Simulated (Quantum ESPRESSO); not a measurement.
# GaAs (F-43m) in Quantum ESPRESSO: notebook, part 3 of 3

Quantum ESPRESSO 7.5. Earlier steps stand in the parts before.

**4. Berry-phase polarisation, BLYP (atoms moved at random, drawn with an rms of 0.02 Å)**

pw.in

```
&CONTROL
  calculation = 'scf'
  prefix = 'pwscf'
  outdir = './tmp'
  pseudo_dir = './pseudo'
  tprnfor = .true.
  tstress = .true.
  disk_io = 'low'
  verbosity = 'high'
/
&SYSTEM
  ibrav = 0
  celldm(1) = 8
  nat = 2
  ntyp = 2
  ecutwfc = 84
  nbnd = 21
  input_dft = 'blyp'
  occupations = 'smearing'
  smearing = 'fd'
  degauss = 0.00367493
/
&ELECTRONS
  conv_thr = 4d-10
  electron_maxstep = 120
  mixing_beta = 0.5
  startingwfc = 'random'
  mixing_ndim = 16
/
ATOMIC_SPECIES
As    74.9216 As.upf
Ga    69.7230 Ga.upf
CELL_PARAMETERS alat
  0.0000000000000   0.6677465369248   0.6677465369248
  0.6677465369248   0.0000000000000   0.6677465369248
  0.6677465369248   0.6677465369248   0.0000000000000
ATOMIC_POSITIONS crystal
As     0.7450170000    0.7508990000    0.7511000000
Ga     0.0008110000   -0.0020210000   -0.0028530000
K_POINTS automatic
6 6 6 0 0 0
```

scf2.in

```
&CONTROL
  calculation = 'scf'
  prefix = 'pwscf'
  outdir = './tmp'
  pseudo_dir = './pseudo'
  tprnfor = .true.
  tstress = .true.
  disk_io = 'low'
  verbosity = 'high'
/
&SYSTEM
  ibrav = 0
  celldm(1) = 8
  nat = 2
  ntyp = 2
  ecutwfc = 84
  nbnd = 21
  input_dft = 'blyp'
  occupations = 'fixed'
/
&ELECTRONS
  conv_thr = 1d-11
  electron_maxstep = 120
  mixing_beta = 0.5
  startingwfc = 'file'
  mixing_ndim = 16
  startingpot = 'file'
/
ATOMIC_SPECIES
As    74.9216 As.upf
Ga    69.7230 Ga.upf
CELL_PARAMETERS alat
  0.0000000000000   0.6677465369248   0.6677465369248
  0.6677465369248   0.0000000000000   0.6677465369248
  0.6677465369248   0.6677465369248   0.0000000000000
ATOMIC_POSITIONS crystal
As     0.7450170000    0.7508990000    0.7511000000
Ga     0.0008110000   -0.0020210000   -0.0028530000
K_POINTS automatic
6 6 6 0 0 0
```

berry1.in

```
&CONTROL
  calculation = 'nscf'
  prefix = 'pwscf'
  outdir = './tmp'
  pseudo_dir = './pseudo'
  disk_io = 'low'
  verbosity = 'high'
  lberry = .true.
  gdir = 1
  nppstr = 12
/
&SYSTEM
  ibrav = 0
  celldm(1) = 8
  nat = 2
  ntyp = 2
  ecutwfc = 84
  input_dft = 'blyp'
  occupations = 'fixed'
  nosym = .true.
/
&ELECTRONS
  conv_thr = 1d-09
  electron_maxstep = 120
  mixing_beta = 0.5
  startingwfc = 'random'
  mixing_ndim = 16
  diago_david_ndim = 4
/
ATOMIC_SPECIES
As    74.9216 As.upf
Ga    69.7230 Ga.upf
CELL_PARAMETERS alat
  0.0000000000000   0.6677465369248   0.6677465369248
  0.6677465369248   0.0000000000000   0.6677465369248
  0.6677465369248   0.6677465369248   0.0000000000000
ATOMIC_POSITIONS crystal
As     0.7450170000    0.7508990000    0.7511000000
Ga     0.0008110000   -0.0020210000   -0.0028530000
K_POINTS automatic
12 6 6 0 0 0
```

berry2.in

```
&CONTROL
  calculation = 'nscf'
  prefix = 'pwscf'
  outdir = './tmp'
  pseudo_dir = './pseudo'
  disk_io = 'low'
  verbosity = 'high'
  lberry = .true.
  gdir = 2
  nppstr = 12
/
&SYSTEM
  ibrav = 0
  celldm(1) = 8
  nat = 2
  ntyp = 2
  ecutwfc = 84
  input_dft = 'blyp'
  occupations = 'fixed'
  nosym = .true.
/
&ELECTRONS
  conv_thr = 1d-09
  electron_maxstep = 120
  mixing_beta = 0.5
  startingwfc = 'random'
  mixing_ndim = 16
  diago_david_ndim = 4
/
ATOMIC_SPECIES
As    74.9216 As.upf
Ga    69.7230 Ga.upf
CELL_PARAMETERS alat
  0.0000000000000   0.6677465369248   0.6677465369248
  0.6677465369248   0.0000000000000   0.6677465369248
  0.6677465369248   0.6677465369248   0.0000000000000
ATOMIC_POSITIONS crystal
As     0.7450170000    0.7508990000    0.7511000000
Ga     0.0008110000   -0.0020210000   -0.0028530000
K_POINTS automatic
6 12 6 0 0 0
```

berry3.in

```
&CONTROL
  calculation = 'nscf'
  prefix = 'pwscf'
  outdir = './tmp'
  pseudo_dir = './pseudo'
  disk_io = 'low'
  verbosity = 'high'
  lberry = .true.
  gdir = 3
  nppstr = 12
/
&SYSTEM
  ibrav = 0
  celldm(1) = 8
  nat = 2
  ntyp = 2
  ecutwfc = 84
  input_dft = 'blyp'
  occupations = 'fixed'
  nosym = .true.
/
&ELECTRONS
  conv_thr = 1d-09
  electron_maxstep = 120
  mixing_beta = 0.5
  startingwfc = 'random'
  mixing_ndim = 16
  diago_david_ndim = 4
/
ATOMIC_SPECIES
As    74.9216 As.upf
Ga    69.7230 Ga.upf
CELL_PARAMETERS alat
  0.0000000000000   0.6677465369248   0.6677465369248
  0.6677465369248   0.0000000000000   0.6677465369248
  0.6677465369248   0.6677465369248   0.0000000000000
ATOMIC_POSITIONS crystal
As     0.7450170000    0.7508990000    0.7511000000
Ga     0.0008110000   -0.0020210000   -0.0028530000
K_POINTS automatic
6 6 12 0 0 0
```

Potentials or basis: PseudoDojo 0.5 SR PBE standard.

Command:

```sh
OMP_NUM_THREADS=1 pw.x -in pw.in > pw.out
OMP_NUM_THREADS=1 pw.x -in scf2.in > scf2.out
OMP_NUM_THREADS=1 pw.x -in berry1.in > berry1.out
OMP_NUM_THREADS=1 pw.x -in berry2.in > berry2.out
OMP_NUM_THREADS=1 pw.x -in berry3.in > berry3.out
```

pw.out:

```text
This program is part of the open-source Quantum ESPRESSO suite
     for quantum simulation of materials; please cite
         "P. Giannozzi et al., J. Phys.:Condens. Matter 21 395502 (2009);
         "P. Giannozzi et al., J. Phys.:Condens. Matter 29 465901 (2017);
         "P. Giannozzi et al., J. Chem. Phys. 152 154105 (2020);
     in publications or presentations arising from this work. More details at

     IMPORTANT: XC functional enforced from input :
     Exchange-correlation= BLYP
                           (   1   3   1   3   0   0   0)
     Any further DFT definition will be discarded
     Please, verify this is what you really want

     G-vector sticks info
     --------------------
     sticks:   dense  smooth     PW     G-vecs:    dense   smooth      PW
     Sum        1333    1333    379                31775    31775    5029

     Using Slab Decomposition

     bravais-lattice index     =            0
     lattice parameter (alat)  =       8.0000  a.u.
     unit-cell volume          =     304.8842 (a.u.)^3
     number of atoms/cell      =            2
     number of atomic types    =            2
     number of electrons       =        28.00
     number of Kohn-Sham states=           21
     kinetic-energy cutoff     =      84.0000  Ry
     charge density cutoff     =     336.0000  Ry
     scf convergence threshold =      4.0E-10
     mixing beta               =       0.5000
     number of iterations used =           16  plain     mixing
     Exchange-correlation= BLYP
                           (   1   3   1   3   0   0   0)

     celldm(1)=   8.000000  celldm(2)=   0.000000  celldm(3)=   0.000000
     celldm(4)=   0.000000  celldm(5)=   0.000000  celldm(6)=   0.000000

     crystal axes: (cart. coord. in units of alat)
               a(1) = (   0.000000   0.667747   0.667747 )
               a(2) = (   0.667747   0.000000   0.667747 )
               a(3) = (   0.667747   0.667747   0.000000 )

     reciprocal axes: (cart. coord. in units 2 pi/alat)
               b(1) = ( -0.748787  0.748787  0.748787 )
               b(2) = (  0.748787 -0.748787  0.748787 )
               b(3) = (  0.748787  0.748787 -0.748787 )

     PseudoPot. # 1 for As read from file:
     As.upf
     Pseudo is Norm-conserving + core correction, Zval = 15.0
     Generated using ONCVPSP code by D. R. Hamann
     Using radial grid of 1358 points,  6 beta functions with:
                l(1) =   0
                l(2) =   0
                l(3) =   1
                l(4) =   1
                l(5) =   2
                l(6) =   2

     PseudoPot. # 2 for Ga read from file:
     Ga.upf
     Pseudo is Norm-conserving + core correction, Zval = 13.0
     Generated using ONCVPSP code by D. R. Hamann
     Using radial grid of 1902 points,  6 beta functions with:
                l(1) =   0
[... 42 lines left out ...]
        k(    5) = (   0.2495957  -0.0000000   0.0000000), wk =   0.0185185
        k(    6) = (   0.3743936   0.1247979  -0.1247979), wk =   0.0185185
[... 104 lines left out ...]
        k(  111) = (   0.2495957  -0.0000000  -0.7487871), wk =   0.0185185
        k(  112) = (   0.0000000  -0.7487871   0.2495957), wk =   0.0185185

                       cryst. coord.
        k(    1) = (   0.0000000   0.0000000   0.0000000), wk =   0.0092593
        k(    2) = (  -0.0000000  -0.0000000   0.1666667), wk =   0.0185185
        k(    3) = (  -0.0000000  -0.0000000   0.3333333), wk =   0.0185185
        k(    4) = (  -0.0000000  -0.0000000  -0.5000000), wk =   0.0092593
        k(    5) = (  -0.0000000   0.1666667   0.1666667), wk =   0.0185185
        k(    6) = (  -0.0000000   0.1666667   0.3333333), wk =   0.0185185
[... 104 lines left out ...]
        k(  111) = (  -0.5000000  -0.3333333   0.1666667), wk =   0.0185185
        k(  112) = (  -0.3333333   0.1666667  -0.5000000), wk =   0.0185185

     Dense  grid:    31775 G-vectors     FFT dimensions: (  45,  45,  45)

     Initial potential from superposition of free atoms

     starting charge      27.9971, renormalised to      28.0000
     Starting wfcs are random

     Self-consistent Calculation

     iteration #  1     ecut=    84.00 Ry     beta= 0.50
     Davidson diagonalization with overlap

---- Real-time Memory Report at c_bands before calling an iterative solver
           174 MiB given to the printing process from OS
           163 MiB allocation reported by mallinfo(arena+hblkhd)
------------------
     ethr =  1.00E-02,  avg # of iterations = 11.5

     Threshold (ethr) on eigenvalues was too large:
     Diagonalizing with lowered threshold

     Davidson diagonalization with overlap

---- Real-time Memory Report at c_bands before calling an iterative solver
           182 MiB given to the printing process from OS
           166 MiB allocation reported by mallinfo(arena+hblkhd)
------------------
     ethr =  2.71E-04,  avg # of iterations =  4.0
[... 91 lines left out ...]
---- Real-time Memory Report at c_bands before calling an iterative solver
           198 MiB given to the printing process from OS
           187 MiB allocation reported by mallinfo(arena+hblkhd)
------------------
     ethr =  8.59E-12,  avg # of iterations =  2.0

     End of self-consistent calculation

          k = 0.0000 0.0000 0.0000 (  3839 PWs)   bands (ev):

   -25.8002 -25.7970 -25.7939 -25.7858 -25.7851  -5.6630  -5.6575  -5.6540
    -5.5793  -5.5792  -3.5818   9.1027   9.1852   9.2322   9.4886  12.9220
    12.9552  13.0167  17.0087  19.5409  19.5414
[... 1222 lines left out ...]
     occupation numbers
     1.0000   1.0000   1.0000   1.0000   1.0000   1.0000   1.0000   1.0000
     1.0000   1.0000   1.0000   1.0000   1.0000   1.0000   0.0000   0.0000
     0.0000   0.0000   0.0000   0.0000   0.0000

     the Fermi energy is     9.3711 ev

!    total energy              =    -364.56718173 Ry
     estimated scf accuracy    <          3.1E-11 Ry
     smearing contrib. (-TS)   =      -0.00002257 Ry
     internal energy E=F+TS    =    -364.56715916 Ry

     The total energy is F=E-TS. E is the sum of the following terms:
     one-electron contribution =    -192.26645209 Ry
     hartree contribution      =     114.88858732 Ry
     xc contribution           =     -88.84101353 Ry
     ewald contribution        =    -198.34828085 Ry

     convergence has been achieved in   9 iterations

     Forces acting on atoms (cartesian axes, Ry/au):

     atom    1 type  1   force =    -0.00725228    0.00210814    0.00312863
     atom    2 type  2   force =     0.00725228   -0.00210814   -0.00312863
     The non-local contrib.  to forces
     atom    1 type  1   force =     0.01051051   -0.00279914   -0.00438464
     atom    2 type  2   force =     0.00447022   -0.00129797   -0.00192734
     The ionic contribution  to forces
     atom    1 type  1   force =    -0.19808188    0.05790445    0.08561714
     atom    2 type  2   force =     0.19808188   -0.05790445   -0.08561714
     The local contribution  to forces
     atom    1 type  1   force =     0.17998036   -0.05290427   -0.07795909
     atom    2 type  2   force =    -0.19481668    0.05695516    0.08420864
     The core correction contribution to forces
     atom    1 type  1   force =     0.00033823   -0.00009442   -0.00014357
     atom    2 type  2   force =    -0.00048333    0.00013873    0.00020744
     The Hubbard contrib.    to forces
     atom    1 type  1   force =     0.00000000    0.00000000    0.00000000
     atom    2 type  2   force =     0.00000000    0.00000000    0.00000000
     The SCF correction term to forces
     atom    1 type  1   force =     0.00000059    0.00000137   -0.00000093
     atom    2 type  2   force =     0.00000028    0.00000023    0.00000005

     Total force =     0.011561     Total SCF correction =     0.000002

     Computing stress (Cartesian axis) and pressure

          total   stress  (Ry/bohr**3)                   (kbar)     P=       63.97
   0.00043442  -0.00001559  -0.00001047           63.91       -2.29       -1.54
  -0.00001559   0.00043516   0.00003625           -2.29       64.01        5.33
  -0.00001047   0.00003625   0.00043508           -1.54        5.33       64.00

     kinetic stress (kbar)  89079.72      4.36      2.83
                                4.36  89079.51    -10.37
                                2.83    -10.37  89079.53

     local   stress (kbar)   -649.31    404.68    260.89
                              404.68   -664.78   -964.28
                              260.89   -964.28   -663.07

     nonloc. stress (kbar) -64954.30     -1.55     -1.02
                               -1.55 -64954.22      3.67
                               -1.02      3.67 -64954.23

     hartree stress (kbar)  18474.15   -153.56    -98.90
                             -153.56  18479.82    366.11
                              -98.90    366.11  18479.19

     exc-cor stress (kbar)  13917.67     -0.32     -0.21
                               -0.32  13917.69      0.77
                               -0.21      0.77  13917.69

     corecor stress (kbar) -23897.04     -0.08     -0.05
                               -0.08 -23897.03      0.18
                               -0.05      0.18 -23897.03

     ewald   stress (kbar) -31907.00   -255.83   -165.08
                             -255.83 -31896.96    609.26
                             -165.08    609.26 -31898.08

     hubbard stress (kbar)      0.00      0.00      0.00
                                0.00      0.00      0.00
                                0.00      0.00      0.00

     DFT-D   stress (kbar)      0.00      0.00      0.00
                                0.00      0.00      0.00
                                0.00      0.00      0.00

     XDM     stress (kbar)      0.00      0.00      0.00
                                0.00      0.00      0.00
                                0.00      0.00      0.00

     dft-nl  stress (kbar)      0.00      0.00      0.00
                                0.00      0.00      0.00
                                0.00      0.00      0.00

     TS-vdW  stress (kbar)      0.00      0.00      0.00
                                0.00      0.00      0.00
                                0.00      0.00      0.00

     MDB     stress (kbar)      0.00      0.00      0.00
                                0.00      0.00      0.00
                                0.00      0.00      0.00

     3D-RISM stress (kbar)      0.00      0.00      0.00
                                0.00      0.00      0.00
                                0.00      0.00      0.00

=------------------------------------------------------------------------------=
   JOB DONE.
=------------------------------------------------------------------------------=
```

Wall time 13 min (1 thread of Arm Neoverse V1, shared host); peak memory 0.24 GiB.

What came out:

```yaml
Free_energy: -4960.1891 eV
Pressure: 6.4 GPa
Largest_force: 0.212 eV/Å
Band_gap_on_the_k_mesh: 0.26 eV, direct
```

Forces on the atoms (eV/Å):
```
As  -0.188  0.054  0.081
Ga   0.188 -0.054 -0.081
```

Berry-phase polarisation along the lattice vectors (C/m²): 1.080, 1.053, 1.050; quanta: 1.418, 1.418, 1.418

Berry phases in units of 2π:
```
direction  ionic  electronic  their sum is defined modulo
       a1  0.186       0.576                            1
       a2  0.237       0.506                            1
       a3  0.229       0.511                            1
```

Caveat: the potentials were made for another functional, which shifts forces and pressure; the gap on the mesh is small and may close between mesh points, in which case fixed occupations spoil the response.

**5. The runs side by side**

| task | level | potentials or basis | cell | k mesh | cutoff (eV) | iterations | mixing mode | startingwfc | mixing ndim | k points per string | other keys | mesh quality | pressure (GPa) |
| --- | --- | --- | --- | --- | --- | --- | --- | --- | --- | --- | --- | --- | --- |
| energy-loss spectrum | PBE | SG15 PBE 1.2 | as given | 4 × 4 × 4, shifted | 1197 | 300 | - | - | - | - | - | not flagged | 3.5 |
| energy-loss spectrum | PBE | GBRV 1.5 PBE | volume scaled by 1.08 | 3 × 3 × 3, shifted | 762 | 300 | TF | - | - | - | mixing_mode = TF; k = 3 × 3 × 3 | coarse | -1.5 |
| Berry-phase polarisation | BLYP | PseudoDojo 0.5 SR PBE standard | atoms moved at random, drawn with an rms of 0.02 Å | 6 × 6 × 6 | 1143 | - | - | random | 16 | 12 × 12 × 12 | verbose = yes; startingwfc = random; mixing_ndim = 16 | not flagged | 6.4 |

Alike in all rows: no spin polarisation; smearing fermi-dirac 0.05 eV.

Caveats: some runs use coarse meshes; the Lanczos chain is short for so many electrons, so humps in the spectrum may be artefacts (some runs); the shifted mesh shows a gap, but it closes at Γ, so the response was run with smeared occupations (some runs); the potentials were made for another functional, which shifts forces and pressure (some runs); the gap on the mesh is small and may close between mesh points, in which case fixed occupations spoil the response (some runs).

Total energies depend on the potentials used, so only differences within one code and one set of settings carry meaning.
